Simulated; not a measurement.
# YSi2 under changes of volume

One of the cells (17.715 Å³/atom); the others are scaled copies at fixed shape and fractional positions:

```
Y Si
1.0
     3.85000    0.00000    0.00000
    -1.92500    3.33420    0.00000
     0.00000    0.00000    4.14000
Y Si
1 2
Direct
  0.00000 0.00000 0.00000
  0.66667 0.33333 0.50000
  0.33333 0.66667 0.50000
```

* Program: an electronic-structure code
* Functional: PBE
* Potentials or basis: built-in PAW
* Cutoff: 420 eV (not typed: the program's choice for these potentials)
* k mesh: 8 × 8 × 7
* Occupations: fermi-dirac, width 0.05 eV
* Spin: no spin polarisation

```tsv
volume (Å³/atom)	energy over the lowest point (meV/atom)	pressure (GPa)
16.652	147.39	20.4
17.006	106.27	16.8
17.360	72.75	13.6
17.715	?	?
18.069	25.40	8.1
18.423	10.16	5.7
18.777	0.00	3.6
```

Q: What does the run at 17.715 Å³/atom give?

A: Energy over the lowest point 46.06 meV/atom; pressure 10.7 GPa.

Worked out: A Birch-Murnaghan fit of order 3 (a polynomial in V^(-2/3)) to the other rows has no minimum within the range. It gives 45.97 meV/atom at 17.715 Å³/atom, against the run's 46.06, and -dE/dV = 10.7 GPa, against 10.7.

Energies are extrapolated to zero smearing.

Timing: 7 timed runs behind this (PBE single point; inputs of 3 atoms) took 0.91 to 1.2 s of wall time each (median 0.92 s), on 2 threads of Arm Neoverse V2. Launch command: `dft run input.yaml --threads 2 --pin off --max-ram 5120MiB --backend cpu --events-out ev --progress --plain --runs-dir out`. The hosts were shared with other jobs. The program was a development build.
